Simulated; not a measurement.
Compressing CaPd5: a fit and a missing row

CaPd5, P6/mmm, a = 5.260 Å, c = 4.381 Å. The structure is a COD entry; whether it is the stable form wasn't checked. The program: PBEsol, PAW, 420 eV, Γ-centred 12×12×8 mesh on 6 atoms, Gaussian smearing 0.10 eV; no spin polarisation. Shape and atoms are relaxed at each volume; pressure is positive in compression.

```tsv
V (Å³/atom)	P (GPa)
15.396	?
15.921	16.35
16.446	9.87
16.971	4.48
17.496	0.00
18.020	-3.73
18.545	-6.83
19.245	-10.14
```

**Question.** Take V0 = 17.496 Å³/atom, fit the third-order Birch–Murnaghan form to the other rows, and predict the missing pressure.

**Answer.** With the Eulerian strain f = ½[(V0/V)^(2/3) − 1] and y = P/[3f(1 + 2f)^(5/2)], the form is the line y = B0 + 1.5 B0 (B0′ − 4) f. Rows (f, y): 0.03245, 143.5; 0.02106, 140.9; 0.01026, 138.3; -0.00974, 134.1; -0.01904, 131.8; -0.03077, 128.8. Means f = 0.0007033, y = 136.23; Σ(Δf)² = 0.003003, ΣΔfΔy = 0.6892; the slope is their ratio. y = 136.1 + 229.5 f GPa, so B0 = 136.1 GPa and B0′ = 4 + 2 × (229.5)/(3 × 136.1) = 5.12. At V = 15.396, f = 0.04449, y = 146.31 and P = 24.17 GPa. The run gave 24.14 GPa, so the fit is 0.03 GPa too high, a small miss on the scale of the series.

Wall times with 6 atoms in the input, where recorded: PBEsol fixed-volume relaxation (7 runs), 1.7 to 2.2 min each; PBEsol cell relaxation, 2.6 min. They ran on one thread of Arm Neoverse V1. This isn't a like-for-like benchmark. The hosts were shared with other jobs. The program was a development build.
